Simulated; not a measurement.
# AlPO4: the band gap up the ladder of functionals

An exercise on one series of results from a longer session: the logs are not shown, and one member is left open.

The runs shown are made with an electronic-structure code. PAW datasets, plane waves. The values are computed, spin-unpolarised, and not measurements.

## Starting point

The cell was relaxed beforehand with r2SCAN.

It is trigonal, P3_121 (No. 152); a = 4.948 Å, c = 10.967 Å in the conventional setting, 12.92 Å³ an atom. Around Al lie 4 O at 1.74 Å; around P lie 4 O at 1.53 Å; around O lie 1 P at 1.53 Å and 1 Al at 1.74 Å.

As a file:

```cif
data_structure
_symmetry_space_group_name_H-M 'P3_121'
_symmetry_Int_Tables_number 152
_cell_length_a 4.9480
_cell_length_b 4.9480
_cell_length_c 10.9665
_cell_angle_alpha 90.000
_cell_angle_beta 90.000
_cell_angle_gamma 120.000
_cell_volume 232.52
loop_
_atom_site_label
_atom_site_type_symbol
_atom_site_symmetry_multiplicity
_atom_site_Wyckoff_symbol
_atom_site_fract_x
_atom_site_fract_y
_atom_site_fract_z
_atom_site_occupancy
Al1 Al 3 a 0.46548 0.00000 0.33333 1
P1 P 3 b 0.46543 0.00000 0.83333 1
O1 O 6 c 0.25936 0.41419 0.11695 1
O2 O 6 c 0.41598 0.29390 0.39699 1
```

The first run:

input.yaml

```yaml
crystal:
  lattice:
    - [4.9479650563, 0.0, 0.0]
    - [-2.4739825282, 4.2850634358, 0.0]
    - [0.0, 0.0, 10.9665387056]
  atoms:
    - { symbol: Al, position: [0.4654790535, 0.0, 0.3333333333] }
    - { symbol: Al, position: [0.0, 0.4654790535, 0.6666666667] }
    - { symbol: Al, position: [0.5345209465, 0.5345209465, 0.0] }
    - { symbol: P, position: [0.4654275281, 0.0, 0.8333333333] }
    - { symbol: P, position: [0.0, 0.4654275281, 0.1666666667] }
    - { symbol: P, position: [0.5345724719, 0.5345724719, 0.5] }
    - { symbol: O, position: [0.2593614987, 0.4141860076, 0.116952109] }
    - { symbol: O, position: [0.5858139924, 0.8451754911, 0.4502854424] }
    - { symbol: O, position: [0.1548245089, 0.7406385013, 0.7836187757] }
    - { symbol: O, position: [0.8451754911, 0.5858139924, 0.5497145576] }
    - { symbol: O, position: [0.7406385013, 0.1548245089, 0.2163812243] }
    - { symbol: O, position: [0.4141860076, 0.2593614987, 0.883047891] }
    - { symbol: O, position: [0.4159800784, 0.2939024682, 0.3969927545] }
    - { symbol: O, position: [0.7060975318, 0.1220776103, 0.7303260879] }
    - { symbol: O, position: [0.8779223897, 0.5840199216, 0.0636594212] }
    - { symbol: O, position: [0.1220776103, 0.7060975318, 0.2696739121] }
    - { symbol: O, position: [0.5840199216, 0.8779223897, 0.9363405788] }
    - { symbol: O, position: [0.2939024682, 0.4159800784, 0.6030072455] }
kpoints:
  mp_grid: { grid: [6, 6, 2] }
  band_path:
    path:
      - [[0.0, 0.0, 0.0], [0.5, -1.828915628652e-18, 1.281740532249e-33], [0.3333333333333, 0.3333333333333, 2.563481064498e-33], [0.0, 0.0, 0.0], [0.0, -6.467829872506e-51, 0.5], [0.5, -1.828915628652e-18, 0.5], [0.3333333333333, 0.3333333333333, 0.5], [0.0, -6.467829872506e-51, 0.5]]
      - [[0.5, -1.828915628652e-18, 0.5], [0.5, -1.828915628652e-18, 1.281740532249e-33]]
      - [[0.3333333333333, 0.3333333333333, 0.5], [0.3333333333333, 0.3333333333333, 2.563481064498e-33]]
    npoints: 10
hamiltonian:
  xc: pbe
scf:
  occupations: { method: fermi_dirac, width: 0.02 }
  n_extra_bands: 8
output:
  forces: true
  stress: true
  eigenvalues: true
```

Steps of the session up to this table: Band structure with PBE; r2SCAN; HSE06; PBE0.

One of the session's tables, all rows but one given; the rest of the session is left out.

| level | gap (eV) |
| --- | --- |
| PBE | ? |
| r2SCAN | 6.53 |
| HSE06 | 7.72 |
| PBE0 | 8.48 |

Q: Estimate the row for PBE from the others.

As computed: gap (eV): 5.88. In the column «gap (eV)» it is the lowest.

In words: The gap runs from 5.88 eV (PBE) to 8.48 eV (PBE0). Against HSE06, PBE is short by 1.84 eV, at 76 % of it, and r2SCAN 85 %. PBE0 lies 0.76 eV above HSE06, which differs from it by screening the long-range exchange.

Caveats from the session: Warnings in the runs' records: stress scf threshold loose, stress exchange threshold loose.

Wall time of the runs with 18 atoms in the input: PBE band structure, 5.8 s; r2SCAN single point, 7.9 s; HSE06 single point, 1.8 min; PBE0 single point, 1.9 min. They ran on one NVIDIA H100 GPU, with 2 threads of AMD EPYC 7R13 (Zen 3). The times give a sense of scale, and aren't a controlled comparison. The hosts were shared with other jobs. The program was a development build.
